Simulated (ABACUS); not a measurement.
# Bi (Im-3m) in ABACUS: further runs

One crystal, Bi, is run at these levels: TASK; tasks: single point, relaxation of cell and atoms.

Everything below comes from runs of ABACUS 3.10.1. Logs are shortened: lines on timing, memory, paths and dates and some standing lists are left out, and cuts for length are marked.

**1. Starting point**

The structure is cubic, space group Im-3m (No. 229). The conventional cell has a = 3.963 Å, b = 3.963 Å, c = 3.963 Å, α = 90.00°, β = 90.00°, γ = 90.00°. Bi (site symmetry m-3m) is surrounded by 8 Bi at 3.43 Å.

This isn't the form of Bi at room conditions, which is rhombohedral.

**2. Single point, TASK**

The input, INPUT:

```
INPUT_PARAMETERS
suffix              Bi
calculation         scf
basis_type          pw
pseudo_dir          ./
symmetry            1
dft_functional      MGGA_X_TASK+LDA_C_PW
ecutwfc             76
pseudo_rcut         10
nspin               1
nbands              18
ks_solver           dav
smearing_method     fd
smearing_sigma      0.00367493
scf_thr             1e-08
scf_nmax            100
mixing_type         broyden
mixing_beta         0.7
cal_force           1
cal_stress          1
mixing_tau          1
out_chg             1
out_pot             2
out_elf             1
```

The input, STRU:

```
ATOMIC_SPECIES
Bi 208.9804 Bi_ONCV_PBE-1.2.upf

LATTICE_CONSTANT
1.8897261246

LATTICE_VECTORS
-1.9814305318 1.9814305318 1.9814305318
1.9814305318 -1.9814305318 1.9814305318
1.9814305318 1.9814305318 -1.9814305318

ATOMIC_POSITIONS
Cartesian

Bi
0.0
1
0.0000000000 0.0000000000 0.0000000000 1 1 1
```

The input, KPT:

```
K_POINTS
0
Gamma
6 6 6 0 0 0
```

Potentials or basis: SG15 ONCV 1.2 PBE, plane waves.

Run with:

```sh
OMP_NUM_THREADS=1 mpirun -np 4 abacus > log
```

running log:

```text
ABACUS v3.10.1

               Atomic-orbital Based Ab-initio Computation at UStc

 ------------------------------------------------------------------------------------

 READING GENERAL INFORMATION
                           global_out_dir = OUT.Bi/
                           global_in_card = INPUT
                               pseudo_dir = ./
                              orbital_dir =
                                    DSIZE = 4
                                    GSIZE = 1

 READING UNITCELL INFORMATION
                                    ntype = 1
                  lattice constant (Bohr) = 1.88973
              lattice constant (Angstrom) = 1

 READING ATOM TYPE 1
                               atom label = Bi
                      L=0, number of zeta = 1
                      L=1, number of zeta = 1
                      L=2, number of zeta = 1
             number of atom for this type = 1

                        TOTAL ATOM NUMBER = 1
CARTESIAN COORDINATES ( UNIT =       1.889726124600 Bohr ).
    atom                   x                   y                   z     mag                  vx                  vy                  vz
tauc_Bi1            0.0000000000        0.0000000000        0.0000000000  0.0000        0.0000000000        0.0000000000        0.0000000000

                          Volume (Bohr^3) = 209.987
                             Volume (A^3) = 31.1169

 Lattice vectors: (Cartesian coordinate: in unit of a_0)
             -1.98143            +1.98143            +1.98143
             +1.98143            -1.98143            +1.98143
             +1.98143            +1.98143            -1.98143
 Reciprocal vectors: (Cartesian coordinate: in unit of 2 pi/a_0)
                   +0           +0.252343           +0.252343
            +0.252343                  +0           +0.252343
            +0.252343           +0.252343                  +0
 The esolver type has been set to : ksdft_pw

                PAO radial cut off (Bohr) = 10

 Read in pseudopotential file is Bi_ONCV_PBE-1.2.upf
                     pseudopotential type = NC
          exchange-correlation functional = PBE
                 nonlocal core correction = 0
                        valence electrons = 15
                                     lmax = 3
                           number of zeta = 0
                     number of projectors = 8
                           L of projector = 0
                           L of projector = 0
                           L of projector = 1
                           L of projector = 1
                           L of projector = 2
                           L of projector = 2
                           L of projector = 3
                           L of projector = 3
 XC functional updated to : MGGA_X_TASK+LDA_C_PW
          exchange-correlation functional = MGGA_X_TASK+LDA_C_PW
     initial pseudo atomic orbital number = 0

 SETUP THE ELECTRONS NUMBER
            electron number of element Bi = 15
      total electron number of element Bi = 15
[... 125 lines left out ...]
     PROC   COLUMNS(POT)             PW
        1             83            945
        2             83            945
        3             84            946
        4             83            945
 --------------- sum -------------------
        4            333           3781

 SETUP NONLOCAL PSEUDOPOTENTIALS IN PLANE WAVE BASIS
 Bi non-local projectors:
 projector 1 L=0
 projector 2 L=0
 projector 3 L=1
 projector 4 L=1
 projector 5 L=2
 projector 6 L=2
 projector 7 L=3
 projector 8 L=3
      TOTAL NUMBER OF NONLOCAL PROJECTORS = 32

 Init Non-Local PseudoPotential table :
 Init Non-Local-Pseudopotential done.

                                     npwx = 608

 -------------------------------------------
 SELF-CONSISTENT
 -------------------------------------------
                                 init_chg = atomic

 PW ALGORITHM --------------- ION=   1  ELEC=   1--------------------------------
 Notice: Threshold on eigenvalues was too large.
 hsover_error=0.15 > DRHO=0.0352436
 Origin diag ethr = 0.01
 New diag ethr = 0.000234957

 Density error is 0.0351669209293
                          Error Threshold = 0.000234957429022
----------------------------------------------------------
     Energy           Rydberg                 eV
----------------------------------------------------------
 E_KohnSham     -132.3739407991      -1801.0398615821
 E_Harris       -131.4360835210      -1788.2796586900
 E_Fermi        1.0320265690         14.0414418259
----------------------------------------------------------
[... 75 lines left out ...]
 Density error is 1.32042554346e-10
                          Error Threshold = 9.61082120304e-11
----------------------------------------------------------
     Energy           Rydberg                 eV
----------------------------------------------------------
 E_KohnSham     -132.9908836680      -1809.4337999403
 E_KS(sigma->0) -132.9906527201      -1809.4306577325
 E_Harris       -132.9904336599      -1809.4276772662
 E_band         -2.2189280936        -30.1900655247
 E_one_elec     -36.4455840067       -495.8676094284
 E_Hartree      25.7560349901        350.4288337525
 E_xc           -12.9594500952       -176.3223642419
 E_Ewald        -109.3414226603      -1487.6663756070
 E_entropy(-TS) -0.0004618959        -0.0062844155
 E_descf        0.0000000000         0.0000000000
 E_exx          0.0000000000         0.0000000000
 E_Fermi        1.0352587782         14.0854182883
----------------------------------------------------------

 charge density convergence is achieved
 final etot is -1809.4337999 eV
 EFERMI = 14.085418288 eV
The vacuum level is 13.354268054 eV

 STATE ENERGY(eV) AND OCCUPATIONS    NSPIN == 1
 1/16 kpoint (Cartesian) = 0.0000 0.0000 0.0000 (581 pws)
       1       -6.63573     0.00925926
       2       -6.63573     0.00925926
       3       -6.63573     0.00925926
       4       -6.37340     0.00925926
       5       -6.37340     0.00925926
       6       -2.91251     0.00925926
[... 98 lines left out ...]
       5       -6.24290       0.444444
       6       0.231330       0.444444
[... 10 lines left out ...]
      17        40.7414        0.00000
      18        41.8183        0.00000

[... levels at 10 further k points ...]

------------------------------------------------------------------------------------------
 TOTAL-FORCE (eV/Angstrom)
------------------------------------------------------------------------------------------
                       Bi1         0.0000000000         0.0000000000         0.0000000000
------------------------------------------------------------------------------------------

----------------------------------------------------------------
 TOTAL-STRESS (KBAR)
----------------------------------------------------------------
      2422.7967058047         0.0000000000         0.0000000000
         0.0000000000      2422.7967058047        -0.0000000000
        -0.0000000000        -0.0000000000      2422.7967058047
----------------------------------------------------------------
 TOTAL-PRESSURE: 2422.796706 KBAR

 --------------------------------------------
 !FINAL_ETOT_IS -1809.4337999402566766 eV
 --------------------------------------------
```

stdout:

```text
ABACUS v3.10.1

               Atomic-orbital Based Ab-initio Computation at UStc

 dft_functional readin is: MGGA_X_TASK+LDA_C_PW
 dft_functional in pseudopot file is: PBE
[... 37 lines left out ...]
 DA8     -1.80943380e+03  -2.88466165e-03   1.3204e-10   2.3574e-04   1.82
----------------------------------------------------------------
 TOTAL-STRESS (KBAR)
----------------------------------------------------------------
      2422.7967058047         0.0000000000         0.0000000000
         0.0000000000      2422.7967058047        -0.0000000000
        -0.0000000000        -0.0000000000      2422.7967058047
----------------------------------------------------------------
 TOTAL-PRESSURE: 2422.796706 KBAR
```

Wall time 24 s (4 MPI ranks of Intel Xeon Platinum 8259CL at 2.50GHz (Skylake/Cascade Lake), shared host); peak memory 0.24 GiB.

Results:

```
Free energy            : -1809.4338 eV
Pressure               : 242.3 GPa
Band gap on the k mesh : none (metal or under the smearing width)
```

Caveat: the k mesh is coarse (spacing up to 0.37 Å⁻¹), so the values aren't converged; the pressure on the cell as given is tens of GPa; the potentials were made for another functional, which shifts forces and pressure; spin-orbit coupling is left out, which moves the levels of the heavy elements.

**3. Relaxation of cell and atoms, TASK**

The input, run_abacus.py:

```python
"""ABACUS run from a structure file: ASE reads it, the script writes STRU, KPT and INPUT."""
import re
import subprocess
from ase.io import read
from ase.units import Bohr

atoms = read("Bi.cif")
atoms = atoms[(-atoms.numbers).argsort(kind="stable")]  # ABACUS lists atoms element by element
pseudo = {'Bi': 'Bi_ONCV_PBE-1.2.upf'}
orbital = {}
magmoms = None
kmesh = [6, 6, 6]
params = {
    'suffix': 'Bi',
    'calculation': 'cell-relax',
    'basis_type': 'pw',
    'pseudo_dir': './',
    'symmetry': 1,
    'dft_functional': 'MGGA_X_TASK+LDA_C_PW',
    'ecutwfc': 76,
    'pseudo_rcut': 10,
    'nspin': 1,
    'nbands': 12,
    'ks_solver': 'dav',
    'smearing_method': 'fd',
    'smearing_sigma': 0.00367493,
    'scf_thr': 1e-08,
    'scf_nmax': 100,
    'mixing_type': 'broyden',
    'mixing_beta': 0.7,
    'cal_force': 1,
    'cal_stress': 1,
    'mixing_tau': 1,
    'relax_nmax': 60,
    'force_thr_ev': 0.005,
    'relax_method': 'cg',
    'out_stru': 1,
    'stress_thr': 1,
    'kpar': 4,
}

symbols = atoms.get_chemical_symbols()
elements = list(dict.fromkeys(symbols))
lines = ["ATOMIC_SPECIES"] + [f"{e} {atoms.get_masses()[symbols.index(e)]:.4f} {pseudo[e]}" for e in elements]
if orbital:
    lines += ["", "NUMERICAL_ORBITAL"] + [orbital[e] for e in elements]
lines += ["", "LATTICE_CONSTANT", f"{1 / Bohr:.10f}", "", "LATTICE_VECTORS"]
lines += [" ".join(f"{x:.10f}" for x in v) for v in atoms.cell]
lines += ["", "ATOMIC_POSITIONS", "Direct"]
for e in elements:
    lines += ["", e, "0.0", str(symbols.count(e))]
    for i, p in enumerate(atoms.get_scaled_positions(wrap=False)):
        if symbols[i] == e:
            mag = "" if magmoms is None else " mag " + " ".join(str(x) for x in (magmoms[i] if isinstance(magmoms[i], list) else [magmoms[i]]))
            lines.append(" ".join(f"{x:.10f}" for x in p) + " 1 1 1" + mag)
open("STRU", "w").write("\n".join(lines) + "\n")
open("KPT", "w").write("K_POINTS\n0\nGamma\n%d %d %d 0 0 0\n" % tuple(kmesh))
open("INPUT", "w").write("INPUT_PARAMETERS\n" + "".join(f"{k:<20s}{v}\n" for k, v in params.items()))

done = subprocess.run(['mpirun', '-np', '4', 'abacus'])
if done.returncode:
    raise SystemExit(done.returncode)
log = open("OUT.Bi/running_cell-relax.log").read()
print("final energy (eV):", re.findall(r"FINAL_ETOT_IS (\S+)", log))
```

The input, Bi.cif:

```cif
data_Bi
_cell_length_a 3.43193835
_cell_length_b 3.43193835
_cell_length_c 3.43193835
_cell_angle_alpha 109.47122063
_cell_angle_beta 109.47122063
_cell_angle_gamma 109.47122063
_space_group_name_H-M_alt 'P1'
_space_group_name_Hall 'P 1'
_space_group_IT_number 1
loop_
_space_group_symop_operation_xyz
'x,y,z'
loop_
_atom_site_label
_atom_site_type_symbol
_atom_site_symmetry_multiplicity
_atom_site_Wyckoff_symbol
_atom_site_fract_x
_atom_site_fract_y
_atom_site_fract_z
_atom_site_occupancy
Bi1 Bi 1 a 0.0000000000 0.0000000000 0.0000000000 1
```

Potentials or basis: SG15 ONCV 1.2 PBE, plane waves.

Run with:

```sh
OMP_NUM_THREADS=1 python run_abacus.py > log
```

Run time: 1.9 min. Hardware: 4 MPI ranks of Intel Xeon Platinum 8259CL at 2.50GHz (Skylake/Cascade Lake), shared host; peak memory 0.36 GiB.

It converged, with:

* Free energy: -1801.5536 eV
* Relaxed volume: 201.37 Å³/atom
* Relaxed cell: a = 6.396 Å, b = 6.396 Å, c = 6.396 Å, α = 109.47°, β = 109.47°, γ = 109.47°
* Space group after relaxing (to 0.05 Å): Im-3m (No. 229)
* Energy gained by relaxing: -7880.0 meV/atom
* Ionic steps: 7
* Pressure after relaxing: 0.0 GPa
* Band gap on the k mesh: none (metal or under the smearing width)

Step by step:
```tsv
step	energy change (eV)	largest force (eV/Å)	pressure (GPa)	volume (Å³)
1	0.0000	0.0000	242.27	31.12
2	132.8677	0.0000	-19.81	662.13
3	1.6212	0.0000	50.32	108.60
4	9.1210	0.0000	-3.62	208.67
5	6.7769	0.0000	3.74	194.16
6	8.1180	0.0000	-0.71	202.83
7	7.8800	0.0000	0.03	201.37
```

Final structure:
```yaml
crystal:
  lattice:
    - [6.39550, 0.00000, 0.00000]
    - [-2.13183, 6.02974, 0.00000]
    - [-2.13183, -3.01487, 5.22190]
  atoms:
    - { symbol: Bi, position: [0.00000, 0.00000, 0.00000] }
```

Levels at points of the mesh, in eV from the Fermi level:
| k point | band 5 | band 6 | band 7 | band 8 | band 9 | band 10 |
| --- | --- | --- | --- | --- | --- | --- |
| (0.00, 0.00, 0.00) | -19.11 | -12.84 | 0.10 | 0.10 | 0.10 | 6.09 |
| (0.50, 0.50, 0.00) | -19.10 | -12.83 | -0.13 | 0.02 | 0.09 | 7.56 |
| (0.50, 0.50, 0.50) | -19.21 | -12.83 | -0.06 | -0.06 | -0.06 | 8.12 |

Caveat: the k mesh is coarse (spacing up to 0.37 Å⁻¹), so the values aren't converged; the volume moved by over 15 %; the potentials were made for another functional, which shifts forces and pressure; spin-orbit coupling is left out, which moves the levels of the heavy elements.
